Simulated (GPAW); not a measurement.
The system is WO3.

```
W O
1.0
     3.80620    0.00000    0.00000
     0.00000    3.80620    0.00000
     0.00000    0.00000    3.80620
W O
1 3
Direct
  0.00000 0.00000 0.00000
  0.50000 0.00000 0.00000
  0.00000 0.50000 0.00000
  0.00000 0.00000 0.50000
```

The cell comes from a database or a generator and needn't be the stable form of this composition.

Program: GPAW 26.7.0. Alike in all runs: potentials or basis PAW data sets generated in the run's folder for this functional, pw; no spin polarisation; cell as given; smearing fermi-dirac 0.05 eV.

Task: Order these runs on this cell by their pressure, lowest first.
A. level PBEsol+U; U W d U = 8 eV; k mesh 7 × 7 × 7; cutoff (eV) 800; maxiter 150; band path GXMGRX,MR; band points 60
B. level PBEsol+U; U W d U = 1 eV; k mesh 7 × 7 × 7; cutoff (eV) 800; maxiter 150; band path GXMGRX,MR; band points 60
C. level PBEsol; k mesh 6 × 6 × 6; cutoff (eV) 600; maxiter 120; convergence default

Result: C (-6.8 GPa), B (-1.5 GPa), A (0.7 GPa).

Caveats: the cutoff is short for stress and forces, so pressures can be off by a GPa or more (some runs).

Wall time of the runs with 4 atoms in the input: PBEsol single point, 29 s on one thread of Arm Neoverse V1; PBEsol+U band structure (2 runs), 62 to 69 s each on one thread of Arm Neoverse V2. This isn't a like-for-like benchmark. The hosts were shared with other jobs.
